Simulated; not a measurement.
## Uniaxial strain in TiO

Cell: a COD entry, its atoms then relaxed with PBE in this cell.

```
Ti O
1.0
     4.67000   -2.07100    0.00000
     4.67000    2.07100    0.00000
    -1.76356    0.00000    5.58309
Ti O
5 5
Direct
  0.00000 0.00000 0.50000
  0.33842 0.33842 0.17404
  0.66158 0.66158 0.82596
  0.35138 0.35138 0.67511
  0.64862 0.64862 0.32489
  0.17160 0.17160 0.34450
  0.82840 0.82840 0.65550
  0.17298 0.17298 0.83130
  0.82702 0.82702 0.16870
  0.50000 0.50000 0.00000
```

Atom numbers follow the list; atoms alike are taken as one site, whose name carries the number of the first.

The numbers come from a DFT calculation (PBE, plane waves and PAW, scalar-relativistic, collinear spin, 420 eV cutoff, Γ-centred 10×10×7 k-points, Fermi–Dirac smearing 0.05 eV). Start moments as typed (μB): 2 on each Ti, none on the rest.

The cell is stretched along z (the third Cartesian axis of the run's cell), x and y held, and the ions relax again each time. Tension counts as positive.

```
strain along z (%)  stress along z (GPa)  stress along x (GPa)
                -3                 -10.8                  -4.2
                -2                  -7.1                  -2.7
                -1                  -3.6                  -1.3
                 0                  -0.3                   0.0
                +1                   2.7                   1.2
                +2                   5.6                   2.2
                +3                     ?                     ?
```

Task: Estimate the row at +3 % from the others.

Result: stress along z (GPa): 8.3; stress along x (GPa): 3.2. Worked: parabolas through the other 6 rows give 8.2 and 3.1 GPa at +3 %. Their slopes at zero strain are 317 GPa (the stiffness along z) and 122 GPa (the coupling of z to x).

All values belong to this cell and structure model. The start moments die out, and the run ends without spin.

Cost: 7 timed runs behind this (inputs of 10 atoms) took 94 s to 2.3 min of wall time each (median 99 s), on 4 threads of Intel Xeon 6975P-C (Granite Rapids). Launch command: `dft run input.yaml --threads 4 --pin off --max-ram 8192MiB --backend cpu --events-out ev --progress --plain --runs-dir out`. The hosts were shared, and the program was a development build.
